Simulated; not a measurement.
## Compressing Fe: a fit and a missing row

Fe, Im-3m, a = 2.832 Å. The program: PBE, PAW, 420 eV, Γ-centred 20×20×20 mesh on 1 atom, Gaussian smearing 0.10 eV; collinear spin, largest moment 2.2 μB. Symmetry fixes shape and atoms, so the cell is only scaled; pressure is positive in compression.

```tsv
V (Å³/atom)	P (GPa)
9.989	?
10.330	23.29
10.670	13.82
11.011	5.97
11.352	0.02
11.692	-5.13
12.033	-9.75
12.487	-14.03
```

Task: Take V0 = 11.352 Å³/atom, count pressures from its P0 = 0.02 GPa, fit the third-order Birch–Murnaghan form to the other rows, and predict the missing pressure.

Result: With the Eulerian strain f = ½[(V0/V)^(2/3) − 1] and y = (P − P0)/[3f(1 + 2f)^(5/2)], the form is the line y = B0 + 1.5 B0 (B0′ − 4) f. Rows (f, y): 0.03246, 204.2; 0.02109, 196.7; 0.01027, 183.5; -0.00974, 185.1; -0.01905, 188.4; -0.03078, 178.3. Means f = 0.0007083, y = 189.37; Σ(Δf)² = 0.003006, ΣΔfΔy = 0.9765; the slope is their ratio. y = 189.1 + 324.8 f GPa, so B0 = 189.1 GPa and B0′ = 4 + 2 × (324.8)/(3 × 189.1) = 5.15. At V = 9.989, f = 0.04451, y = 203.56 and P = 33.66 GPa. The run gave 34.10 GPa, so the fit is 0.44 GPa too low, within twice the rms miss on the fitted rows (0.27 GPa). Note that the largest moment runs from 2.00 to 2.41 μB along the series.

The largest moment runs from 2.00 to 2.41 μB along the series, so B0 and B0′ hold the change of the moment too.

Wall times, where recorded: PBE single point (7 runs), 8.3 to 10 s each; PBE cell relaxation, 37 s. They ran on one thread of Arm Neoverse V1. Launch command: `dft run input.yaml --threads 1 --pin off --max-ram 2560MiB --backend cpu --events-out ev --progress --plain --runs-dir out`. The times give a sense of scale, and aren't a controlled comparison. The hosts were shared, so the times are rough. The program was a development build.
